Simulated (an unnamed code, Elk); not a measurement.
Do two all-electron codes agree on PbSe?

```
CELL_PARAMETERS angstrom
0.00000 3.06215 3.06215
3.06215 0.00000 3.06215
3.06215 3.06215 0.00000
ATOMIC_POSITIONS crystal
Pb 0.00000 0.00000 0.00000
Se 0.50000 0.50000 0.50000
```

Atoms are numbered in the order listed.

The cell is COD entry 9008695, as deposited and not checked against the literature; nothing was relaxed.

No spin–orbit coupling, which matters for the heavy atoms here.

All numbers are computed: DFT, PBE, all-electron LAPW, scalar-relativistic (unnamed code); DFT, PBE, all-electron APW+lo, Dirac cores, scalar-relativistic bands (Elk 11.2.3 with local patches).

For LAPW: a Γ-centred 9×9×9 k mesh, Fermi–Dirac smearing of 0.01 eV, basis error target 0.25 meV/atom, no spin polarisation. Elk uses a Γ-centred 8×8×8 k mesh, Fermi–Dirac smearing of 0.0136 eV, R·Kmax = 8 on the mean sphere radius, lmax = 10.

Levels are in eV from the valence-band top of each run, named by the unnamed code's filling and matched by band index.

| quantity | unnamed code | Elk | difference |
| --- | --- | --- | --- |
| band gap (eV) | 0.290 | 0.293 | +0.003 |
| third level below zero at Γ (0.000, 0.000, 0.000) | -1.879 | -1.878 | +0.001 |
| lowest empty level at Γ (0.000, 0.000, 0.000) | 4.705 | 4.714 | +0.009 |
| third level below zero at X (0.500, 0.000, 0.500) | -4.977 | -4.976 | +0.001 |
| highest filled level at X (0.500, 0.000, 0.500) | -3.232 | -3.230 | +0.002 |
| lowest empty level at X (0.500, 0.000, 0.500) | 3.697 | 3.705 | +0.008 |
| third empty level at X (0.500, 0.000, 0.500) | 5.600 | 5.612 | +0.012 |
| third level below zero at L (0.500, 0.500, 0.500) | -1.472 | -1.468 | +0.004 |
| lowest empty level at L (0.500, 0.500, 0.500) | 0.290 | 0.293 | +0.003 |
| third empty level at L (0.500, 0.500, 0.500) | 1.697 | 1.701 | +0.004 |

(1) How closely do the listed levels (all under 8 eV) agree, and where least?

Answers

(1) On average within 5 meV; the largest difference is 12 meV, for the third empty level at X (0.500, 0.000, 0.500). Mesh, smearing or basis can differ between the runs, so the differences give a measure of numerical error and don't rank the programs.

Wall time of the runs with 2 atoms in the input: unnamed code, 51 s on one thread (processor not recorded). The unnamed code was a development build.
